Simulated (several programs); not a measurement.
Li2O2 (P6_3/mmc): methods side by side

Li2O2 (P6_3/mmc) from a database of computed structures, relaxed with r2SCAN in the unnamed code, was computed with several methods. The symmetry is P6_3/mmc (No. 194, hexagonal); conventional cell a = 3.112 Å, c = 7.595 Å, 7.96 Å³ an atom. Around Li lie 6 O at 2.12 Å; around Li lie 6 O at 1.95 Å; around O lie 1 O at 1.53 Å and 6 Li at 1.95–2.12 Å. (Simulation; spin polarisation is off.)

```cif
data_structure
_symmetry_space_group_name_H-M 'P6_3/mmc'
_symmetry_Int_Tables_number 194
_cell_length_a 3.1118
_cell_length_b 3.1118
_cell_length_c 7.5954
_cell_angle_alpha 90.000
_cell_angle_beta 90.000
_cell_angle_gamma 120.000
_cell_volume 63.70
loop_
_atom_site_label
_atom_site_type_symbol
_atom_site_symmetry_multiplicity
_atom_site_Wyckoff_symbol
_atom_site_fract_x
_atom_site_fract_y
_atom_site_fract_z
_atom_site_occupancy
Li1 Li 2 a 0.00000 0.00000 0.00000 1
Li2 Li 2 c 0.33333 0.66667 0.25000 1
O1 O 4 f 0.33333 0.66667 0.64940 1
```

Gaps and times are for a single point on this cell; volume and bulk modulus come from each method's own relaxation or energy curve at fixed shape, which is too stiff where a cell has free coordinates or axes. Times are rough, from shared hosts (Arm Neoverse V1; Intel Xeon Platinum 8488C), and each method has its own mesh and cell size. A double dagger marks a value from a curve with shape and coordinates held. Gaps from k meshes are read at a limited set of points (mesh, symmetry points, PBE's band edges), so each method's own least gap may be somewhat smaller. Minimal bases can be far off for gaps. Times of the plane-wave ladder aren't listed, since it ran on unlike processors and cards. GLLB-SC's gap includes the derivative discontinuity. d marks a direct gap, i an indirect one (no mark: not told apart), a dash a value that wasn't computed or didn't pass its checks.

```
                              method              kind  gap (eV)  own volume (Å³/atom)  bulk modulus (GPa)  atoms computed  processor time
                              PBEsol         semilocal         –                  7.99                   –               8               –
light PBE (260 eV and a coarse mesh)  light plane-wave    2.08 d                     –                   –               8           1.1 s
                                 LDA         semilocal    2.07 i                  7.51                   –               8               –
                                 PBE         semilocal    2.23 i                  8.31                 89‡               8               –
                              r2SCAN         semilocal    2.83 i                  7.96                 99‡               8               –
                      GLLB-SC (GPAW)   model potential      4.13                     –                   –               8               –
                      PBE/SZV (CP2K)       small basis    1.73 d                     –                   –               8               –
                                PBE0            hybrid    5.21 i                     –                   –               8               –
                               HSE06            hybrid    4.44 i                     –                   –               8               –
                     PBE/DZVP (CP2K)       small basis    2.24 i                 8.39‡                 89‡               8               –
                            DDH-PBE0            hybrid    6.08 i                     –                   –               8               –
                             r2SCAN0            hybrid    5.61 i                     –                   –               8               –
```

Against HSE06 (4.44 eV) and with closed or daggered gaps left aside, the nearest gap at the points sampled is that of GLLB-SC (GPAW) (-0.31 eV) and the farthest that of PBE/SZV (CP2K) (-2.71 eV). HSE06 is only a yardstick of convenience: for gaps this wide it usually falls short of measured ones, so a larger value can be the better one.

Volumes against r2SCAN's: PBEsol +0.3 %, LDA -5.7 %, PBE +4.4 %.
